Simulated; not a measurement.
# CoTe: convergence with ecutrho ratio

The system is CoTe.

```xyz
4
Lattice="3.8860 0.0000 0.0000 -1.9430 3.3654 0.0000 0.0000 0.0000 5.3600" Properties=species:S:1:pos:R:3 pbc="T T T"
Te    1.9430    1.1218    4.0200
Te    0.0000    2.2436    1.3400
Co    0.0000    0.0000    2.6800
Co    0.0000    0.0000    0.0000
```

- Program: an electronic-structure code
- Task: convergence study
- Functional: PBE
- Potentials or basis: built-in PAW
- Cutoff: 420 eV
- Density cutoff: 1680 eV
- k mesh: 7 × 7 × 4
- Occupations: gaussian, width 0.1 eV
- Spin: collinear spin, ferromagnetic start
- Starting moments: [0.0, 0.0, 2.0, 2.0] μB
- Hubbard terms: Co d U = 5 eV

These are the settings of the first run; the series varies ecutrho ratio, with any setting tied to it.

Hardware: 2 threads of Intel(R) Xeon(R) Processor @ 2.50GHz (Skylake/Cascade Lake) (shared host).

```
ecutrho ratio  energy less the tightest run, at zero smearing (meV/atom)  SCF cycles  CPU time (s)  peak memory (GiB)
            4                                                       0.00          24           100                1.1
            5                                                       0.00          24            99                1.1
            6                                                       0.00          24            89                1.1
            8                                                       0.00          24           100                1.1
           10                                                       0.00          24           110                1.2
           12                                                       0.00          24            98                1.2
```

Against the tightest run, the energy stays within 1 meV/atom from 4 on. The tightest run that finished is the yardstick and may itself not be fully converged.

Caveat, for the tightest run too: the magnetic or orbital state may not be the lowest; the U is typed as a test and isn't derived for this compound. Spin-orbit coupling is left out, which matters for the levels of Te.
